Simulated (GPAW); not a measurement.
Here is a GPAW 26.7.0 calculation.

run.py

```python
from ase import Atoms
from ase.filters import FrechetCellFilter
from ase.io import write
from ase.optimize import BFGS
from gpaw import GPAW, PW, setup_paths

setup_paths.insert(0, '.')

atoms = Atoms(['Sb', 'Sb'],
              cell=[[3.3545324186, 0.0, 0.0],
                    [-1.6772662093, 2.9051102923, 0.0],
                    [0.0, 0.0, 5.47016065]],
              scaled_positions=[[0.6666666667, 0.3333333333, 0.75],
                                [0.3333333333, 0.6666666667, 0.25]],
              pbc=True)

calc = GPAW(mode=PW(600),
            xc='PBEsol',
            kpts={'size': (7, 7, 4), 'gamma': True},
            occupations={'name': 'fermi-dirac', 'width': 0.05},
            nbands=25,
            convergence={'density': 1e-05, 'forces': 0.0001},
            maxiter=150,
            txt='gpaw.txt')
atoms.calc = calc
opt = BFGS(FrechetCellFilter(atoms), trajectory='relax.traj', logfile='-')
done = opt.run(fmax=0.02, steps=60)
calc.write('gs.gpw')
write('result.traj', atoms)
print('Converged:', done)
print('Cell:', atoms.cell.cellpar().round(4))
print('Volume:', round(atoms.get_volume(), 4))
print(atoms.get_scaled_positions().round(5))
```

Potentials or basis: PAW data sets generated in the run's folder for this functional, pw.

Command:

```console
$ gpaw-setup -f PBEsol Sb
$ OMP_NUM_THREADS=1 python run.py
```

(1) Estimate the relaxed volume.

(2) What does it give for the space group after relaxing (to 0.05 Å)?

(3) What does it give for the relaxed cell?

## Answers

(1) 26.02 Å³/atom.

(2) P6_3/mmc (No. 194).

(3) a = 3.343 Å, b = 3.343 Å, c = 5.377 Å, α = 90.00°, β = 90.00°, γ = 120.00°.

Caveat: the real-space grid changes only in steps as the cell moves.

Time and hardware: the PBEsol cell relaxation behind this (2 atoms in its input) took 78 s on one thread of Arm Neoverse V1. The host was shared, so the time is rough.
